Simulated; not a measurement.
Quadrupolar parameters in CaH₈Cl₂O₄

The cell is a computed structure from the Materials Project (it need not be an observed phase), taken as it stands.

Space group P-1 (No. 2); a = 6.4271, b = 6.5156, c = 8.5920 Å, α = 92.39°, β = 97.86°, γ = 110.41°.

```csv
site,Wyckoff,site symmetry,x,y,z
Ca,2i,1,0.9884,0.1230,0.2560
H3,2i,1,0.8114,0.6739,0.0770
H5,2i,1,0.6516,0.7934,0.0100
H7,2i,1,0.4415,0.0778,0.3229
H9,2i,1,0.2982,0.8995,0.1807
H11,2i,1,0.4068,0.5462,0.3412
H13,2i,1,0.2980,0.5375,0.1651
H15,2i,1,0.7570,0.4019,0.4040
H17,2i,1,0.7686,0.2230,0.5215
Cl19,2i,1,0.7042,0.2906,0.0453
Cl21,2i,1,0.7713,0.7424,0.4209
O23,2i,1,0.8131,0.8183,0.0458
O25,2i,1,0.2867,0.9772,0.2784
O27,2i,1,0.2695,0.4706,0.2651
O29,2i,1,0.7395,0.2447,0.4089
```

One atom of each set is listed.

The numbers come from a DFT calculation (PBE, plane waves and PAW, scalar-relativistic, 420 eV cutoff, Γ-centred 4×4×3 k-points, Fermi–Dirac smearing 0.02 eV).

Conventions: |V_zz| ≥ |V_yy| ≥ |V_xx|, η = (V_xx − V_yy)/V_zz, C_Q = eQV_zz/h.

43Ca: I = 7/2, Q = -40.80 mb; ²H: I = 1, Q = 2.858 mb; Cl-35: I = 3/2, Q = -81.12 mb; ¹⁷O: I = 5/2, Q = -25.58 mb. Nuclear quadrupole moments: year-2017 set (Pyykkö).

Q: What field gradients does the calculation give at each kind of site?

A: 

```
site  atoms                                                    first shell  V_zz (10²¹ V/m²)     η  C_Q (MHz)
  Ca      2                        4 O at 2.34–2.51 Å, 3 Cl at 2.91–2.92 Å              2.20  0.45      -2.17
  H3      2                             1 O at 0.99 Å; also 1 Cl at 2.34 Å              3.58  0.11      0.247
  H5      2                             1 O at 0.99 Å; also 1 Cl at 2.14 Å              3.24  0.12      0.224
  H7      2                              1 O at 0.99 Å; also 1 O at 1.87 Å              3.20  0.12      0.221
  H9      2                             1 O at 0.99 Å; also 1 Cl at 2.25 Å              3.51  0.11      0.242
 H11      2                             1 O at 0.98 Å; also 1 Cl at 2.23 Å              3.71  0.11      0.256
 H13      2                             1 O at 0.99 Å; also 1 Cl at 2.17 Å              3.40  0.14      0.235
 H15      2                             1 O at 0.99 Å; also 1 Cl at 2.19 Å              3.25  0.11      0.225
 H17      2                              1 O at 0.99 Å; also 1 O at 2.19 Å              3.58  0.11      0.248
Cl19      2                        4 H at 2.14–2.34 Å; also 1 Ca at 2.91 Å              2.95  0.41      -5.79
Cl21      2             2 H at 2.19–2.23 Å, angle 76°; also 2 Ca at 2.92 Å              2.96  0.81      -5.81
 O23      2            2 H at 0.99 Å, angle 104°; also 2 Ca at 2.46–3.02 Å            -13.34  0.82       8.25
 O25      2                 2 H at 0.99 Å, angle 107°; also 1 Ca at 2.41 Å            -13.41  0.83       8.30
 O27      2            2 H at 0.98–0.99 Å, angle 105°; also 1 Ca at 2.34 Å            -14.46  0.74       8.94
 O29      2  2 H at 0.99 Å, angle 107°; also 1 H at 1.87 Å, 1 Ca at 2.51 Å            -13.10  0.85       8.10
```

At H3, H5, H7, H9, H11 and H13 and others V_zz points along its bond to O (within 2°) in each case. At O27 V_zz stands upright on the plane of its two bonds (within 2°).

The largest force is 0.4 eV/Å, so the atoms aren't at the calculated equilibrium and relaxing them would move these values. The lattice is static: at room temperature water may turn and average the couplings of its hydrogen.

The run behind this (30 atoms in its input) needed 38 s (wall time) on one thread of Intel Xeon Platinum 8559C (Emerald Rapids). The command was `dft run input.yaml --threads 1 --pin off --max-ram 2560MiB --backend cpu --events-out ev --progress --plain --runs-dir out`. The host was shared, so the time is rough. The program was a development build.
